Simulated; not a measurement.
All numbers below come from DFT PBEsol, scalar-relativistic, plane waves, PAW.

Plane waves to 420 eV, a k mesh through Γ of 9×9×9 on the computed 6-atom cell and Gaussian smearing (0.02 eV); no spin polarisation.

```xyz
6
Lattice="1.8692 1.0792 9.5336 -1.8692 1.0792 9.5336 0.0000 -2.1583 9.5336" Properties=species:S:1:pos:R:3 pbc="T T T"
Hf    0.0000    0.0000    6.0772
Hf    0.0000    0.0000   22.7942
Br    0.0000    0.0000   11.1026
Br    0.0000    0.0000   17.3758
N     0.0000    0.0000    3.7093
N     0.0000    0.0000   24.7436
```

Q: Is this geometry at equilibrium? Which atom feels the largest force?

A: It isn't. Atom 2 (Hf) feels (0.00, 0.00, -6.05) eV/Å, 6.045 eV/Å in size.

Q: Give all forces and the stress.

A:
```tsv
atom	Fx	Fy	Fz
Hf1	0.000	0.000	-1.098
Hf2	0.000	0.000	-6.045
Br3	0.000	0.000	0.505
Br4	0.000	0.000	0.722
N5	0.000	0.000	4.080
N6	0.000	0.000	1.837
```
Stress (GPa, compression positive):
```
-6.00  0.00  0.00
 0.00 -6.00  0.00
 0.00  0.00  3.43
```

Spin–orbit coupling is left out, which can shift energies with elements as heavy as these. The cell holds layers, and where no dispersion correction was added their binding is poorly described.

Cost: the PBEsol single point behind this (6 atoms in its input) took 47 s on one thread (processor not recorded). The program was a development build.
